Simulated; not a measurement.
Crystal: SiO2.

```xyz
9
Lattice="4.9150 0.0000 0.0000 -2.4575 4.2565 0.0000 0.0000 0.0000 5.4313" Properties=species:S:1:pos:R:3 pbc="T T T"
Si    2.3047    0.0000    1.8104
Si   -1.1523    1.9959    3.6209
Si    1.3051    2.2606    0.0000
O     2.7648    2.4969    4.7892
O     3.2374    0.6137    2.9788
O     1.3702    1.1459    1.1683
O    -1.0873    3.1105    2.4525
O     0.7800    3.6428    0.6421
O     0.3073    1.7596    4.2630
```

The cell comes from a database or a generator and needn't be the stable form of this composition.

- Program: an electronic-structure code
- Task: relaxation of cell and atoms
- Functional: RPBE
- Potentials or basis: built-in PAW
- Cutoff: 420 eV (not typed: the program's choice for these potentials)
- k mesh: 6 × 6 × 5
- Occupations: fermi-dirac, width 0.05 eV
- Spin: no spin polarisation

At the start: volume 12.63 Å³/atom.

**Question.** Where does the relaxation end?

**Answer.** It ends after 10 steps and the volume is 13.96 Å³/atom (+10.6 %); space group P3_121 (No. 152, to 0.05 Å).

The path:
```csv
step,energy change (eV),largest force (eV/Å),volume (Å³)
1,0.0000,0.4097,113.63
2,-0.1012,0.1895,116.64
3,-0.1343,0.0867,120.10
4,-0.1431,0.0558,122.54
5,-0.1437,0.0311,123.47
6,-0.1444,0.0029,123.30
7,-0.1957,0.0029,123.30
8,-0.1952,0.0039,124.94
9,-0.1936,0.0107,125.62
10,-0.2015,0.0106,125.62
```

Final structure:
```xyz
9
Lattice="5.0975 0.0000 0.0000 -2.5488 4.4146 0.0000 0.0000 0.0000 5.5821" Properties=species:S:1:pos:R:3 pbc="T T T"
Si    2.4708    0.0000    1.8607
Si   -1.2354    2.1398    3.7214
Si    1.3133    2.2748    0.0000
O     2.7138    2.5783    4.7990
O     3.4247    0.7751    2.9383
O     1.5077    1.0611    1.0776
O    -1.0411    3.3535    2.6438
O     0.8760    3.6394    0.7831
O     0.1651    1.8362    4.5045
```

Caveat: the plane-wave basis is chosen anew once the cell has moved, so the energies of steps on either side of that aren't comparable; the pressure holds a Pulay correction of +0.5 GPa for the finite cutoff; the PAW data sets come from PBE, with cores solved anew for the run's functional, which leaves a small shift of forces and pressure.

Cost: a run of the RPBE cell relaxation behind this (9 atoms in its input) took 34 s of wall time on 4 threads of Arm Neoverse V1, with a peak memory of 0.44 GiB. Launch command: `dft run input.yaml --threads 4 --pin off --max-ram 11264MiB --backend cpu --events-out ev --progress --plain --runs-dir out`. The host was shared, so the time is rough. The program was a development build.
